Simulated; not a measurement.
# TiOs: Boltzmann equation against the high-temperature formula (computed with an electronic-structure code)

Space group Pm-3m (No. 221), 2 atoms in the cell of the first input below: a = 3.095 Å, b = 3.095 Å, c = 3.095 Å, α = 90.00°, β = 90.00°, γ = 90.00°.

The structure is a measured one, not always of the ambient phase, relaxed without spin–orbit coupling to zero pressure (pressure 0.0 GPa with this functional, without spin–orbit coupling). Functional: PBE.

Input:

```yaml
crystal:
  lattice:
    - [3.0945429002, 0.0, 0.0]
    - [0.0, 3.0945429002, 0.0]
    - [0.0, 0.0, 3.0945429002]
  atoms:
    - { symbol: Ti, position: [0.5, 0.5, 0.5] }
    - { symbol: Os, position: [0.0, 0.0, 0.0] }
basis:
  ecutwfc: 420
  ecutrho_ratio: 4
kpoints:
  mp_grid: { grid: [12, 12, 12] }
hamiltonian:
  xc: pbe
scf:
  occupations: { method: methfessel_paxton, width: 0.2 }
output: {}
phonons:
  supercell: [2, 2, 2]
  qpath:
    path:
      - [[0.0, 0.0, 0.0], [0.0, 0.5, 0.0], [0.5, 0.5, 0.0], [0.0, 0.0, 0.0], [0.5, 0.5, 0.5], [0.0, 0.5, 0.0]]
      - [[0.5, 0.5, 0.5], [0.5, 0.5, 0.0]]
    npoints: 6
  electrical_resistivity: { mesh: [24, 24, 24], temperatures: [50, 100, 200, 300, 500] }
  superconductivity: { mesh: [24, 24, 24], eliashberg_equations: false }
```

```bash
dft run input.yaml --threads 8 --pin off --max-ram 15360MiB --backend cpu --events-out ev --progress --plain --runs-dir out
```

Time: 60 s on 8 threads of Arm Neoverse V1 (shared host), peak memory 2.6 GiB.

λ_tr,xx from the finest mesh down: 0.084, 0.081, 0.100. The next coarser mesh moves the resistivity at 300 K by 18 % along the axis that moves most.

The run gives λ_tr,xx = 0.084 and a Drude plasma energy ħω_p,xx = 4.33 eV.

**Question.** Estimate the resistivity along x at 300 K from the high-temperature formula.

**Answer.** ħ/τ = 2π λ_tr k_B T = 0.0136 eV and ρ = 1/(ε0 ω_p² τ) = 5.39 μΩ cm. The Boltzmann solution gives 4.19 μΩ cm, so the estimate is 29 % high.

| T (K) | ρ_xx (μΩ cm) | ρ_zz (μΩ cm) | formula, xx | R_H, field along x, y or z (10⁻¹¹ m³/C) |
| --- | --- | --- | --- | --- |
| 50 | 0.10 | 0.10 | 0.90 | 37.7 |
| 100 | 0.74 | 0.74 | 1.80 | 104 |
| 200 | 2.51 | 2.51 | 3.60 | 118 |
| 300 | 4.19 | 4.19 | 5.39 | 119 |
| 500 | 7.38 | 7.38 | 8.99 | 119 |

At 300 K the next coarser mesh moves R_H by up to 5 %.

At 50 K the solution is 0.11 times the linear formula, and at 500 K 0.82 times. The formula is meant for temperatures above the phonon energies and for bands that vary little within k_B T.

Caveats: no spin-orbit coupling, which matters for these elements; not converged in the fine mesh; small supercell, couplings not converged in it.

The resistivity falls well below the linear law on cooling because the phonons that scatter through large angles freeze out, while the small-angle scattering that remains relaxes the current poorly. Freeze-out alone doesn't explain the whole difference, however. It would make the curve approach the formula from below with a slope at least as steep, whereas between 300 and 500 K the computed slope is the smaller one. This suggests a further contribution from band velocities that vary within the thermal window, or from scattering that is uneven over the Fermi surface.

The weak coupling fits the electron count: with six valence electrons per atom, a CsCl-type transition-metal compound has its Fermi level near the pseudogap between bonding and antibonding d states. The positive Hall coefficient indicates predominantly hole-like transport, but in a multiband metal it gives no carrier density. Its rise and levelling off probably reflect a changing distribution of scattering rates over the Fermi surface, not a changing number of carriers. Antisite disorder in real samples would add a residual resistivity that is absent here.
